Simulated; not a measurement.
A run of the program is set up as follows.

input.yaml

```yaml
crystal:
  lattice:
    - [3.75054, 0.0, 0.0]
    - [0.0, 3.97494, 0.0]
    - [0.0, 0.0, 6.217]
  atoms:
    - { symbol: Ta, position: [0.0, 0.0, 0.0] }
    - { symbol: Ta, position: [0.5, 0.0, 0.5] }
    - { symbol: O, position: [0.0, 0.5, 0.0] }
    - { symbol: O, position: [0.5, 0.0, 0.0] }
    - { symbol: O, position: [0.5, 0.5, 0.5] }
    - { symbol: O, position: [0.0, 0.0, 0.681] }
    - { symbol: O, position: [0.0, 0.0, 0.319] }
hamiltonian:
  xc: pbe
  pseudopotentials: { kind: paw }
kpoints:
  mp_grid: { grid: [5, 5, 4] }
scf:
  occupations: { method: fermi_dirac, width: 0.05 }
output:
  forces: true
  stress: true
  eigenvalues: true
relax:
  f_tol: 0.01
  max_steps: 40
```

Potentials or basis: built-in PAW.

The run is started by

```bash
$ dft run input.yaml --threads 4 --pin off --max-ram 11264MiB --backend cpu --events-out ev --progress --plain --runs-dir out
```

(1) Predict the band gap on the k mesh.

(2) What does it give for the energy gained by relaxing?

## Answers

(1) 0.44 eV, indirect (least direct gap 0.53 eV).

(2) 2.4 meV/atom.

Caveat: odd divisions of the mesh miss points on the zone boundary, where band edges often lie, so the gap on the mesh can be too wide; spin-orbit coupling is left out, which moves the levels of the heavy elements.

Timing: the PBE relaxation behind this (7 atoms in its input) took 5.9 s of wall time on 4 threads of Arm Neoverse V1, with a peak memory of 0.44 GiB. The host was shared, and the program was a development build.
